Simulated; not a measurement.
## BeTe: moving Te off its site

BeTe, F-43m, a = 5.540 Å (as given, not relaxed at this level: 4.3 GPa). The program: PBE, PAW, 420 eV, Γ-centred 8×8×8 mesh on 2 atoms, Gaussian smearing 0.05 eV; no spin polarisation.

```xyz
2
Lattice="0.0000 2.7700 2.7700 2.7700 0.0000 2.7700 2.7700 2.7700 0.0000" Properties=species:S:1:pos:R:3 pbc="T T T"
Be    0.0000    0.0000    0.0000
Te    4.1550    4.1550    4.1550
```

Atom 2 (Te) moves by x along the unit vector (0.707, 0.707, 0.000), with its periodic images; all else is held. y is the free energy of the cell over the start, F the force along the path summed over the moved atoms. Symmetry makes y even in x.

```
  x (Å) y (meV) F (eV/Å)
-0.3000        ?         ?
-0.1500     86.2      1.15
 0.0000      0.0      0.00
 0.0375      5.4     -0.29
 0.0750     21.5     -0.57
 0.1125     48.4     -0.86
 0.1875    135.0     -1.45
 0.2250    194.9     -1.75
 0.2625    266.2     -2.05
```

Question: Fit y = c2 x² + c4 x⁴ to the energies of the other rows, give the force constant, and predict energy and force of the missing row.

Answer: Least squares on the rows shown. y = 3815.4 x² + 691.60 x⁴. The force constant is 2 c2 = 7.63 eV/Å², for the cell as given, at 4.3 GPa (for all images moving together, not for a lone atom). With two atoms in a cubic cell this is the optical mode at Γ without the LO field: ω = 521.5 √(2 c2/μ) = 497 cm⁻¹ for μ = 8.42 u. The force −dy/dx at the missing row is 2.36 eV/Å (computed 2.36). At x = -0.3000 the fit asked for gives 349.0 meV. The run gave 349.0 meV, the same to the digits shown.

Time and hardware: 9 of the runs behind this (PBE single point; inputs of 2 atoms) needed 1.9 to 9 s of wall time each (median 8.3 s), on one thread (processor not recorded). The program was a development build.
